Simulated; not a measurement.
The system is MnPd.

```
Pd Mn
1.0
     2.87700    0.00000    0.00000
     0.00000    2.87700    0.00000
     0.00000    0.00000    3.58500
Pd Mn
1 1
Direct
  0.50000 0.50000 0.50000
  0.00000 0.00000 0.00000
```

Base run:

```yaml
Program: an electronic-structure code
Functional: revPBE
Potentials_or_basis: built-in PAW
Cutoff: "420 eV (not typed: the program's choice for these potentials)"
k_mesh: 9 × 9 × 8
Occupations: fermi-dirac, width 0.05 eV
Spin: collinear spin, ferromagnetic start
Starting_moments: "[0.0, 4.0] μB"
```

Its results: band gap on the k mesh none (metal or under the smearing width); pressure 6.4 GPa; net moment 4.39 μB per cell; site moments Pd +0.35; Mn +3.93 μB.

Q: The run is repeated on the same cell with these changes: functional from revPBE to BLYP. What comes out?

A: Band gap on the k mesh none (metal or under the smearing width); pressure 10.0 GPa; net moment 4.33 μB per cell; site moments Pd +0.37; Mn +3.86 μB.

Caveats: the PAW data sets come from PBE, with cores solved anew for the run's functional, which leaves a small shift of forces and pressure.

Wall-clock times with 2 atoms in the input: revPBE band structure, 3.5 s; BLYP band structure, 3.6 s. They ran on 2 threads of Intel Xeon 6975P-C (Granite Rapids). Each time covers all that its run computed. The hosts were shared, and the program was a development build.
